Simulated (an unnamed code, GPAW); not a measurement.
# Fitting the PBEsol energy curve of Ag3In

```yaml
crystal:
  lattice:
    - [4.14400, 0.00000, 0.00000]
    - [0.00000, 4.14400, 0.00000]
    - [0.00000, 0.00000, 4.14400]
  atoms:
    - { symbol: In, position: [0.00000, 0.00000, 0.00000] }
    - { symbol: Ag, position: [0.50000, 0.50000, 0.00000] }
    - { symbol: Ag, position: [0.50000, 0.00000, 0.50000] }
    - { symbol: Ag, position: [0.00000, 0.50000, 0.50000] }
```

The cell was scaled at fixed shape and fractions and run with GPAW, PAW data sets generated for this functional, cutoff 600 eV; PBEsol, k mesh 7 × 7 × 7 on the cell of 4 atoms, fermi-dirac occupations of 0.05 eV, no spin polarisation, no spin-orbit coupling. Energies are those that the program minimises, any entropy of the smearing included. For a metal such a mesh isn't converged to the digits shown.

```tsv
V (Å³/atom)	energy over the lowest row (meV/atom)
16.7235	20.101
17.0793	7.657
17.4351	?
17.7910	0.000
18.1468	3.368
18.5026	10.730
18.8584	21.544
```

Problem. Fit the third-order Birch-Murnaghan form, give V0, B0 and B′, and predict the energy left open.

Solution. With y = (V0/V)^(2/3), E = E0 + (9 V0 B0/16) [(y - 1)³ B′ + (y - 1)² (6 - 4y)]. Least squares through the rows shown give V0 = 17.7002 Å³/atom, E0 = -0.150 meV, B0 = 105.9 GPa (1 eV/Å³ = 160.218 GPa) and B′ = 5.80, with a largest miss of 0.008 meV. At V = 17.4351 the form with these constants gives 1.208 meV; the run gave 1.205 meV an atom. Other set-ups at this level, from all their volumes (Å³/atom, GPa): unnamed code, all-electron LAPW, scalar-relativistic: V0 17.719, B0 105.4.

The curve is steeper on compression than on expansion: the smallest volume lies closer to V0 than the largest, yet costs nearly as much energy. This is the usual anharmonicity of a close-packed metal. Squeezing raises the kinetic energy of the sp electrons and the overlap repulsion between filled silver d shells, while expansion weakens the bonding more gradually. B′ = 5.80 expresses the same stiffening.

The open energy is recovered almost exactly, but it lies inside the fitted range and near the minimum, so it tests the smoothness of the curve more than B′ or any extrapolation to high pressure. The close match with the all-electron V0 and B0 suggests that the PAW data sets describe this compression well; it doesn't test PBEsol against experiment.

Nor does a minimum in volume establish this cubic ordering as the ground state. Silver-indium alloys near this composition favour hexagonal close packing, commonly linked to their valence-electron concentration, and that competition lies outside a scan at fixed shape and fractions.

Wall time with 4 atoms in the input: PBEsol equation of state in the unnamed code, 77 s on 2 threads, on Arm Neoverse V2. Time covers all that its run computed. The hosts were shared, and the unnamed code was a development build.
